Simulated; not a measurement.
Li3Pb: what relativity and spin–orbit coupling change

```yaml
crystal:
  lattice:
    - [0.00000, 3.34350, 3.34350]
    - [3.34350, 0.00000, 3.34350]
    - [3.34350, 3.34350, 0.00000]
  atoms:
    - { symbol: Li, position: [0.50000, 0.50000, 0.50000] }
    - { symbol: Li, position: [0.25000, 0.25000, 0.25000] }
    - { symbol: Li, position: [0.75000, 0.75000, 0.75000] }
    - { symbol: Pb, position: [0.00000, 0.00000, 0.00000] }
```

Atoms are numbered in the order listed.

The cell is COD entry 1523128, as deposited and not checked against the literature; nothing was relaxed.

One fixed cell is solved with PBE by all-electron LAPW under different relativistic treatments. Pressure is positive in compression.

Sampling and basis: a Γ-centred 11×11×11 k mesh, Fermi–Dirac smearing of 0.05 eV, basis error target 1 meV/atom, no spin polarisation.

```json
{"setting": "scalar-relativistic", "P (GPa)": "0.16"}
{"setting": "non-relativistic", "P (GPa)": "?"}
{"setting": "with spin–orbit coupling", "P (GPa)": "?"}
{"setting": "scalar-relativistic, inner shells corrected to Dirac", "P (GPa)": "0.17"}
```

(1) Give the missing entry: row "non-relativistic", column "P (GPa)".

(2) Fill in "P (GPa)" for the row "with spin–orbit coupling".

## Answers

(1) 1.15.

(2) -0.07.

Timing: 4 timed runs behind this (inputs of 4 atoms) took 8.6 to 82 s of wall time each, on one thread of Arm Neoverse V2 or Intel Xeon 6975P-C (Granite Rapids). Launch command: `dft run input.yaml --threads 1 --pin off --max-ram 4096MiB --backend cpu --events-out ev --progress --plain --runs-dir out`. The hosts were shared, and the program was a development build.
